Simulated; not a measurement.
LiZnPO₄: field gradients at two levels of theory

Cell: a Materials Project structure (computed, not necessarily an observed phase), atoms as given.

Space group Pna2_1 (No. 33); a = 10.1724, b = 5.0362, c = 6.7743 Å.

```
site  Wyckoff  site symmetry       x       y       z
  Li       4a              1  0.6535  0.1862  0.7137
  Zn       4a              1  0.3454  0.8139  0.7130
   P       4a              1  0.0945  0.8157  0.4630
 O13       4a              1  0.3411  0.1999  0.7730
 O14       4a              1  0.8388  0.2998  0.1510
 O17       4a              1  0.4461  0.7570  0.4662
 O18       4a              1  0.1154  0.1221  0.4610
```

One atom of each set is listed.

First run. The numbers come from a DFT calculation (PBE, plane waves and PAW, scalar-relativistic, 420 eV cutoff, Γ-centred 3×5×4 k-points, Fermi–Dirac smearing 0.02 eV).

```csv
site,V_zz (10²¹ V/m²),η
Li,0.065,0.96
Zn,1.82,0.75
P,0.43,0.82
O13,9.10,0.54
O14,8.84,0.57
O17,9.44,0.65
O18,9.30,0.63
```

Second run. The same atoms and settings, except that the functional is r2SCAN and the cutoff is 500 eV.

(1) What does the second run give?

## Answers

(1) 

```csv
site,V_zz,η,change of V_zz
Li,0.065,0.87,0.00
Zn,1.86,0.76,+0.04
P,0.39,0.85,-0.04
O13,9.18,0.51,+0.08
O14,8.94,0.53,+0.10
O17,9.52,0.61,+0.08
O18,9.40,0.59,+0.10
```

The largest change of V_zz is on O14, from 8.84 to 8.94. The whole tensor moves most on O18, by 0.30 along its most changed direction. In per cent, |V_zz| changes by +2 on Zn, +1 on O (all sites that start above 0.5).

For the first run: With these PAW files V_zz is typically within 2 to 3 % of all-electron values, but misses above 10 % occur on Li.
For the second run: At this cell the r2SCAN pressure is -5 GPa, so with r2SCAN the cell would shrink if it were relaxed. The entry's cell may itself be off. The largest force is 0.4 eV/Å, so the atoms aren't at the calculated equilibrium and relaxing them would move these values. With these PAW files V_zz is typically within 2 to 3 % of all-electron values, but misses above 10 % occur on Li, Zn.

Cost: of two timed runs behind this (inputs of 28 atoms), the shorter took 2.6 min of wall time and the longer 4.9 min, on one thread of Arm Neoverse V1. Launch command: `dft run input.yaml --threads 1 --pin off --max-ram 2560MiB --backend cpu --events-out ev --progress --plain --runs-dir out`. The hosts were shared, so the times are rough. The program was a development build.
